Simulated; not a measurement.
Runs of the program on YbS. Symmetry: Fm-3m, No. 225, cubic system. The conventional cell has a = 5.677 Å, b = 5.677 Å, c = 5.677 Å, α = 90.00°, β = 90.00°, γ = 90.00°. Around Yb (site symmetry m-3m) lie 6 S at 2.84 Å. S (site symmetry m-3m) has 6 Yb at 2.84 Å as nearest neighbours.

```tsv
task	level	spin	cell	k mesh	smearing	points for each segment of the path	gap on the mesh (eV)	pressure (GPa)	moment (μB)
single point	PBE	collinear, ferromagnetic start	as given	8 × 8 × 8	gaussian 0.017 eV	-	none	-2.8	0.00
single point	PBE	collinear, ferromagnetic start	as given	8 × 8 × 8	gaussian 0.025 eV	-	none	-2.8	0.00
single point	PBE	collinear, ferromagnetic start	as given	8 × 8 × 8	gaussian 0.02 eV	-	none	-2.8	0.00
single point	PBE	collinear, ferromagnetic start	as given	8 × 8 × 8	gaussian 0.022 eV	-	none	-2.8	0.00
band structure	PBE	non-collinear, ferromagnetic start, SOC	as given	6 × 6 × 6	fermi-dirac 0.05 eV	14	none	(a)	0.00
single point	PBE	collinear, ferromagnetic start	as given	8 × 8 × 8	gaussian 0.014 eV	-	none	-2.8	0.01
single point	PBE	collinear, ferromagnetic start	as given	8 × 8 × 8	gaussian 0.023 eV	-	none	-2.8	0.00
relaxation of cell and atoms	LDA	collinear, ferromagnetic start	relaxed	8 × 8 × 8	fermi-dirac 0.05 eV	-	none	0.0	0.00
```

Alike in all rows: potentials or basis built-in PAW; cutoff (eV) 420.

Task: Estimate the missing entries.

Result: (a) -3.8.

Caveats: without U or exact exchange the f levels are misplaced, which can close gaps and shift moments and volumes; the starting moments weren't kept; spin-orbit coupling is left out, which moves the levels of the heavy elements (some runs); the thresholds are loose for stress (some runs); the plane-wave basis is chosen anew once the cell has moved, so the energies of steps on either side of that aren't comparable (some runs); the PAW data sets come from PBE, with cores solved anew for the run's functional, which leaves a small shift of forces and pressure (some runs).

A k mesh can miss the band edges, and rows without SOC leave out spin-orbit coupling on Yb.

A gap of «none» marks a metal or a gap under the smearing width.

Wall time of the runs with 2 atoms in the input: PBE single point (6 runs), 2.8 to 3.7 s each; LDA cell relaxation, 9.4 s; PBE band structure with spin-orbit coupling, 40 s. They ran on 2 threads of Arm Neoverse V1. Launch command: `dft run input.yaml --threads 2 --pin off --max-ram 5632MiB --backend cpu --events-out ev --progress --plain --runs-dir out`. Each time covers all that its run computed. The hosts were shared, so the times are rough. The program was a development build.
